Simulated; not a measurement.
Simulated. Plane-wave DFT: natural occupations of the f shells on orthogonalised atomic orbitals at the end of the run, rising, by spin; atoms or cell relaxed as the task says.

```
cell
1.0
    -4.8291   -1.5416   -5.7152
    -6.2271    4.6249   -0.0062
     1.3980    6.1665   -5.7089
Gd Ga O
1 15 24
Direct
  0.6510 0.6660 0.6632
  0.9010 0.4160 0.4132
  0.1510 0.1660 0.1632
  0.4010 0.9160 0.9132
  0.5990 0.0840 0.0868
  0.8490 0.8340 0.8368
  0.0990 0.5840 0.5868
  0.3490 0.3340 0.3368
  0.4648 0.7150 0.3299
  0.7148 0.4650 0.0799
  0.9648 0.2150 0.8299
  0.2148 0.9650 0.5799
  0.7852 0.0350 0.4201
  0.0352 0.7850 0.1701
  0.2852 0.5350 0.9201
  0.5352 0.2850 0.6701
  0.5004 0.4917 0.7563
  0.7504 0.2417 0.5063
  0.0004 0.9917 0.2563
  0.2504 0.7417 0.0063
  0.7496 0.2583 0.9937
  0.9996 0.0083 0.7437
  0.2496 0.7583 0.4937
  0.4996 0.5083 0.2437
  0.4124 0.9350 0.1519
  0.6624 0.6850 0.9019
  0.9124 0.4350 0.6519
  0.1624 0.1850 0.4019
  0.8376 0.8150 0.5981
  0.0876 0.5650 0.3481
  0.3376 0.3150 0.0981
  0.5876 0.0650 0.8481
  0.0728 0.6002 0.8180
  0.3228 0.3502 0.5680
  0.5728 0.1002 0.3180
  0.8228 0.8502 0.0680
  0.1772 0.1498 0.9320
  0.4272 0.8998 0.6820
  0.6772 0.6498 0.4320
  0.9272 0.3998 0.1820
```

Starting moments (μB): Gd 7; others 0.

| quantity | value |
| --- | --- |
| cell charge | 0 e |
| spin | collinear |
| scf start | atoms |
| lower state search | off |
| functional | PBE |
| wave cutoff | 420 eV |
| k mesh | 2, 2, 2 |
| k shift | 0.5, 0.5, 0.5 mesh steps |
| gaussian smearing | 0.02 eV |
| task | relax atoms |

Q: How are the f shells occupied at the end?

A: 

| shell atom | shell element | shell spin | shell occupation 1 (e) | shell occupation 2 (e) | shell occupation 3 (e) | shell occupation 4 (e) | shell occupation 5 (e) | shell occupation 6 (e) | shell occupation 7 (e) |
| --- | --- | --- | --- | --- | --- | --- | --- | --- | --- |
| 1 | Gd | up | 1 | 1 | 1 | 1 | 1 | 1 | 1 |
| 1 | Gd | down | 0 | 0.01 | 0.01 | 0.01 | 0.03 | 0.04 | 0.04 |

Caveats: Gd without a U keeps its half-filled shell, but its 4f levels lie too near the Fermi level; occupations loosely converged; open f or d shells may hold a state above the lowest; the supercell is small.

Time and hardware: 4 timed runs behind this (inputs of 10 to 40 atoms) took 5.6 s to 2.5 min of wall time each, on 8 threads of Arm Neoverse V2. Among them: PBE single point (40 atoms), 5.6 s; PBE cell relaxation (10 atoms), 30 s; PBE relaxation (40 atoms), 2.5 min. Launch command: `dft run input.yaml --threads 8 --pin off --max-ram 16384MiB --backend cpu --events-out ev --progress --plain --runs-dir out`. Each time covers all that its run computed. The hosts were shared, and the program was a development build.
